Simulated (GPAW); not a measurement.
Crystal: InAs.

```xyz
2
Lattice="0.0000 3.0180 3.0180 3.0180 0.0000 3.0180 3.0180 3.0180 0.0000" Properties=species:S:1:pos:R:3 pbc="T T T"
In    0.0000    0.0000    0.0000
As    4.5270    4.5270    4.5270
```

* Program: GPAW 26.7.0
* Task: relaxation of cell and atoms
* Functional: BLYP
* Dispersion: D3(BJ)
* Potentials or basis: PAW data sets generated in the run's folder for this functional
* Cutoff: 600 eV
* Basis: pw
* k mesh: 8 × 8 × 8
* Occupations: fermi-dirac, width 0.05 eV
* Spin: no spin polarisation

At the start: pressure 2.2 GPa; volume 27.49 Å³/atom.

Task: Where does the relaxation end?

Result: Over 4 steps the energy falls by 7.0 meV/atom and the volume is 28.54 Å³/atom (+3.8 %); space group F-43m (No. 216, to 0.05 Å).

The path:
```
step  energy change (eV)  largest force (eV/Å)  pressure (GPa)  volume (Å³)
   1              0.0000                0.0000            2.17        54.98
   2             -0.0053                0.0000            1.68        55.42
   3             -0.0140                0.0000            0.08        57.00
   4             -0.0141                0.0000            0.00        57.08
```

Final structure:
```cif
data_structure
_symmetry_space_group_name_H-M 'P 1'
_symmetry_Int_Tables_number 1
_cell_length_a 4.3218
_cell_length_b 4.3218
_cell_length_c 4.3218
_cell_angle_alpha 60.000
_cell_angle_beta 60.000
_cell_angle_gamma 60.000
_cell_volume 57.08
loop_
_atom_site_label
_atom_site_type_symbol
_atom_site_fract_x
_atom_site_fract_y
_atom_site_fract_z
_atom_site_occupancy
In1 In 0.00000 0.00000 0.00000 1
As1 As 0.75000 0.75000 0.75000 1
```

Caveat: the real-space grid changes only in steps as the cell moves; pairwise dispersion overbinds metals, which lowers pressure and volume.

Time and hardware: the BLYP+D3(BJ) cell relaxation behind this (2 atoms in its input) needed 57 s (wall time) on one thread of Arm Neoverse V1. The host was shared with other jobs.
